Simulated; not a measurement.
# Exchange couplings of GdS (Fm-3m)

```
Gd S
1.0
     0.00000   -2.79560    2.79560
     0.00000    2.79560    2.79560
    -5.59120    0.00000    0.00000
Gd S
2 2
Cartesian
  0.0000 0.0000 0.0000
  -2.7956 0.0000 2.7956
  -2.7956 0.0000 0.0000
  0.0000 0.0000 2.7956
```

The source of the geometry is a structure from the Materials Project, repeated to hold the magnetic orders; atoms and cell stay fixed.

Functional, mesh and filling: PBE, 7×7×5 k mesh, Fermi–Dirac smearing of 0.025 eV. PAW means the program on its default frozen-core files. Site moments are integrated in spheres about the atoms. Start moments (μB): Gd1 6.8, Gd2 -6.8.

Site moments (μB): Gd1 6.80, Gd2 -6.80, S3 0.01, S4 -0.01. Cell moment 0.00 μB.

Couplings come from the force theorem (directions of the magnetic atoms constrained, all else relaxed) on a 7×7×5 mesh, with E = −Σ J e_i·e_j over ordered pairs of unit vectors, so positive J favours parallel moments.

```json
{"pair": "Gd1–Gd at 3.95 Å, set 1", "count": "4", "J PAW (meV)": "-1.56"}
{"pair": "Gd1–Gd at 3.95 Å, set 2", "count": "8", "J PAW (meV)": "-1.88"}
{"pair": "Gd1–Gd at 5.59 Å, set 1", "count": "4", "J PAW (meV)": "-2.18"}
{"pair": "Gd1–Gd at 5.59 Å, set 2", "count": "2", "J PAW (meV)": "-1.48"}
{"pair": "Gd1–Gd at 6.85 Å, set 1", "count": "8", "J PAW (meV)": "+0.53"}
{"pair": "Gd1–Gd at 6.85 Å, set 2", "count": "16", "J PAW (meV)": "+0.51"}
{"pair": "Gd1–Gd at 7.91 Å, set 1", "count": "4", "J PAW (meV)": "+0.22"}
{"pair": "Gd1–Gd at 7.91 Å, set 2", "count": "8", "J PAW (meV)": "+0.05"}
```

Pairs at one distance with different couplings are listed as sets.

The program reports that this state isn't the lowest of its own couplings. The gain of the softest rotation is smaller than what its band sum leaves out of a whole turn, though, so more bands could change its sign.

The couplings come from one mesh, and their convergence in k wasn't tested.

Without U a semilocal functional puts the f levels too near the Fermi level, which can change moments and the order of magnetic states; site and cell moments are spin moments. The runs typed with the search for lower states off end where their start leads. Spin–orbit coupling is left out although heavy atoms are present. With open f shells a run can end in a state that isn't the lowest. None of this fixes the real material's magnetic order: only patterns that fit the cell were computed, at zero temperature, with a functional that can overstate moments.

The run behind this (4 atoms in its input) needed 3.7 min of wall time on 2 threads of Arm Neoverse V1, with a peak memory of 2.6 GiB. The command was `dft run input.yaml --threads 2 --pin off --max-ram 6144MiB --backend cpu --events-out ev --progress --plain --runs-dir out`. The host was shared, so the time is rough. The program was a development build.
